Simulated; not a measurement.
Two runs on Cu2S

Structure from Materials Project entry mp-12087 (possibly hypothetical), not relaxed further.

First run: DFT, PBE, PAW with the program's default frozen-core files, scalar-relativistic.

Command: `dft run input.yaml --threads 1 --pin off --max-ram 4096MiB --backend cpu --events-out ev --progress --plain --runs-dir out` The run took 26 s on 1 thread of Arm Neoverse V2 (shared host).

```yaml
crystal:
  lattice:
    - [0.0, 2.776478, 2.776478]
    - [2.776478, 0.0, 2.776478]
    - [2.776478, 2.776478, 0.0]
  atoms:
    - { symbol: Cu, position: [0.75, 0.75, 0.75] }
    - { symbol: Cu, position: [0.25, 0.25, 0.25] }
    - { symbol: S, position: [0.0, 0.0, 0.0] }
kpoints:
  mp_grid: { grid: [11, 11, 11] }
  band_path:
    path:
      - [0.0, 0.0, 0.0]
      - [0.5, 0.0, 0.5]
      - [0.625, 0.25, 0.625]
      - [0.375, 0.375, 0.75]
      - [0.0, 0.0, 0.0]
      - [0.5, 0.5, 0.5]
      - [0.5, 0.25, 0.75]
      - [0.5, 0.0, 0.5]
    npoints: 14
scf:
  occupations: { method: fermi_dirac, width: 0.05 }
hamiltonian:
  xc: pbe
  pseudopotentials: { kind: paw }
output:
  forces: true
  stress: true
  eigenvalues: true
  efg: { contact_densities: true }
  populations: true
  bader: true
  dos: { projected: true, de: 0.2, e_range: [-14, 8] }
  write_density: true
  write_potential: true
  elf: true
  volumetric_format: npy
```

Result: converged; pressure 1.34 GPa; no gap on the k mesh; 6 SCF iterations.

The input is then changed:

```diff
@@ -9,5 +9,5 @@
     - { symbol: S, position: [0.0, 0.0, 0.0] }
 kpoints:
-  mp_grid: { grid: [11, 11, 11] }
+  mp_grid: { grid: [11, 11, 11], shift: [0.5, 0.5, 0.5] }
   band_path:
     path:
@@ -23,6 +23,7 @@
 scf:
   occupations: { method: fermi_dirac, width: 0.05 }
+  initial_density: { chi_scale: 0.1 }
 hamiltonian:
-  xc: pbe
+  xc: lda
   pseudopotentials: { kind: paw }
 output:
@@ -32,9 +33,3 @@
   efg: { contact_densities: true }
   populations: true
-  bader: true
-  dos: { projected: true, de: 0.2, e_range: [-14, 8] }
-  write_density: true
-  write_potential: true
-  elf: true
-  volumetric_format: npy
```

Predict the outcome of the changed run.

It converged; pressure -8.52 GPa; gap on the k mesh 0.04 eV (the mesh can miss the band edges); 8 SCF iterations.
